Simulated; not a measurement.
The system is TlCl.

```
Tl Cl
1.0
     3.83400    0.00000    0.00000
     0.00000    3.83400    0.00000
     0.00000    0.00000    3.83400
Tl Cl
1 1
Cartesian
  0.0000 0.0000 0.0000
  1.9170 1.9170 1.9170
```

- Program: an electronic-structure code
- Task: relaxation of cell and atoms
- Functional: HF
- Potentials or basis: built-in PAW
- Cutoff: 420 eV (not typed: the program's choice for these potentials)
- k mesh: 4 × 4 × 4
- Occupations: fermi-dirac, width 0.05 eV
- Spin: no spin polarisation

At the start: volume 28.18 Å³/atom.

Q: Where does the relaxation end?

A: It ends after 6 steps and the volume is 35.66 Å³/atom (+26.6 %); space group Pm-3m (No. 221, to 0.05 Å).

The path:
| step | energy change (eV) | largest force (eV/Å) | volume (Å³) |
| --- | --- | --- | --- |
| 1 | 0.0000 | 0.0000 | 56.36 |
| 2 | -0.1956 | 0.0000 | 65.02 |
| 3 | -0.2221 | 0.0000 | 69.06 |
| 4 | -0.2252 | 0.0000 | 71.00 |
| 5 | -0.2253 | 0.0000 | 71.33 |
| 6 | -0.2280 | 0.0000 | 71.33 |

Final structure:
```cif
data_structure
_symmetry_space_group_name_H-M 'P 1'
_symmetry_Int_Tables_number 1
_cell_length_a 4.1471
_cell_length_b 4.1471
_cell_length_c 4.1471
_cell_angle_alpha 90.000
_cell_angle_beta 90.000
_cell_angle_gamma 90.000
_cell_volume 71.33
loop_
_atom_site_label
_atom_site_type_symbol
_atom_site_fract_x
_atom_site_fract_y
_atom_site_fract_z
_atom_site_occupancy
Tl1 Tl 0.00000 0.00000 0.00000 1
Cl1 Cl 0.50000 0.50000 0.50000 1
```

Caveat: the volume moved by over 15 %; the plane-wave basis is chosen anew once the cell has moved, so the energies of steps on either side of that aren't comparable; the volume moved by +27 % from the deposited cell, more than functionals usually miss; the PAW data sets come from PBE, with cores solved anew for the run's functional, which leaves a small shift of forces and pressure.

The HF cell relaxation behind this (2 atoms in its input) took 82 s (wall time) on 2 threads of Intel Xeon Platinum 8259CL (Skylake/Cascade Lake), with a peak memory of 0.96 GiB. Command: `dft run input.yaml --threads 2 --pin off --max-ram 5632MiB --backend cpu --events-out ev --progress --plain --runs-dir out`. The host was shared, and the program was a development build.
